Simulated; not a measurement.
# LiH₂N, one structure, two calculations

Cell: a computed structure from the Materials Project (it need not be an observed phase).

```cif
data_LiH2N
_symmetry_space_group_name_H-M 'Pna2_1'
_symmetry_Int_Tables_number 33
_cell_length_a 6.5245
_cell_length_b 3.4100
_cell_length_c 5.8123
_cell_angle_alpha 90.000
_cell_angle_beta 90.000
_cell_angle_gamma 90.000
loop_
_atom_site_label
_atom_site_type_symbol
_atom_site_symmetry_multiplicity
_atom_site_Wyckoff_symbol
_atom_site_fract_x
_atom_site_fract_y
_atom_site_fract_z
Li Li 4 a 0.9509 0.8516 0.3574
H5 H 4 a 0.7555 0.8116 0.6822
H9 H 4 a 0.4169 0.9349 0.0501
N N 4 a 0.5986 0.8303 0.6603
```

One atom of each set is listed.

First run. The numbers come from a DFT calculation (PBE, plane waves and PAW, scalar-relativistic, 420 eV cutoff, Γ-centred 5×8×5 k-points, Fermi–Dirac smearing 0.02 eV).

```tsv
site	V_zz (10²¹ V/m²)	η
Li	0.36	0.27
H5	3.38	0.13
H9	3.47	0.07
N	-6.62	0.81
```

Second run. The same atoms and settings, except that the gradients are read without the response of the frozen cores to their surroundings (frozen_core: stored), which the first run includes.

Task: Given the first result, estimate the second.

Result: 

```json
{"site": "Li", "V_zz": "0.36", "η": "0.27", "change of V_zz": "0.00"}
{"site": "H5", "V_zz": "3.38", "η": "0.13", "change of V_zz": "0.00"}
{"site": "H9", "V_zz": "3.47", "η": "0.07", "change of V_zz": "0.00"}
{"site": "N", "V_zz": "-6.86", "η": "0.81", "change of V_zz": "-0.24"}
```

The largest change of V_zz is on N, from -6.62 to -6.86. In per cent, |V_zz| changes by 0 on H, +4 on N (all sites that start above 0.5).

For the first run: With these PAW files V_zz is typically within 2 to 3 % of all-electron values, but misses above 10 % occur on Li.

Of two timed runs behind this (inputs of 16 atoms), the shorter needed 25 s of wall time and the longer 27 s, on one thread of Arm Neoverse V1. Launch command: `dft run input.yaml --threads 1 --pin off --max-ram 2560MiB --backend cpu --events-out ev --progress --plain --runs-dir out`. The hosts were shared, so the times are rough. The program was a development build.
